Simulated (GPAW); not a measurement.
A run of GPAW 26.7.0:

Contents of run.py:

```python
import numpy as np
from ase.dft.bandgap import bandgap
from ase.io import read, write
from gpaw import GPAW, PW, setup_paths
from gpaw.response.df import DielectricFunction

setup_paths.insert(0, '.')

atoms = read('InAs.xyz')

calc = GPAW(mode=PW(400),
            xc='AM05',
            kpts={'size': (6, 6, 3), 'gamma': True},
            occupations={'name': 'fermi-dirac', 'width': 0.05},
            nbands=31,
            convergence={'density': 1e-06},
            maxiter=150,
            txt='gpaw.txt')
atoms.calc = calc
energy = atoms.get_potential_energy()
calc.write('gs.gpw')
write('result.traj', atoms)
print(f'Energy: {energy:.6f} eV')
print('Fermi level:', round(calc.get_fermi_level(), 4), 'eV')
print(f'Gap: {bandgap(calc)[0]:.4f} eV, direct: {bandgap(calc, direct=True)[0]:.4f} eV')

dense = calc.fixed_density(kpts={'size': (8, 8, 4), 'gamma': True},
                           nbands=136, convergence={'bands': 130},
                           update_fermi_level=True, txt='dense.txt')
dense.write('dense.gpw', mode='all')

df = DielectricFunction('dense.gpw', frequencies={'type': 'nonlinear', 'domega0': 0.1, 'omega2': 10},
                        eta=0.3, ecut=50, nbands=130, txt='df.txt')
for i, q_c in enumerate([[0.125, 0.0, 0.0], [0.375, 0.0, 0.0]]):
    eels0, eels = df.get_eels_spectrum(xc='ALDA', q_c=q_c, filename=f'eels_{i}.csv')
    q = np.linalg.norm(2 * np.pi * np.array(q_c) @ atoms.cell.reciprocal())
    w = df.get_frequencies()
    print(f'|q| = {q:.4f} 1/A: loss peak at {w[eels[w < 45].argmax()]:.3f} eV (below 45 eV)')
```

The input InAs.xyz:

```xyz
4
Lattice="4.3681351502 0.0000000000 0.0000000000 -2.1840675751 3.7829160072 0.0000000000 0.0000000000 0.0000000000 7.1820697720" Properties=species:S:1:pos:R:3 pbc="T T T"
In    -0.0000000002      2.5219440049      0.0042240625
In     2.1840675753      1.2609720023      3.5952589485
As    -0.0000000002      2.5219440049      2.6926431369
As     2.1840675753      1.2609720023      6.2836780229
```

Potentials or basis: PAW data sets generated in the run's folder for this functional, pw.

Command:

```bash
$ gpaw-setup -f AM05 As In
$ OMP_NUM_THREADS=1 python run.py
```

Hardware: 1 thread of Arm Neoverse V1, on a shared host.

Q: How long does it take, and how much memory?

A: Wall time 18 min on 1 thread of Arm Neoverse V1 (shared host), peak memory 1.2 GiB. Counts: scf iterations 49, plane waves 2184, bands 31, k points 17.
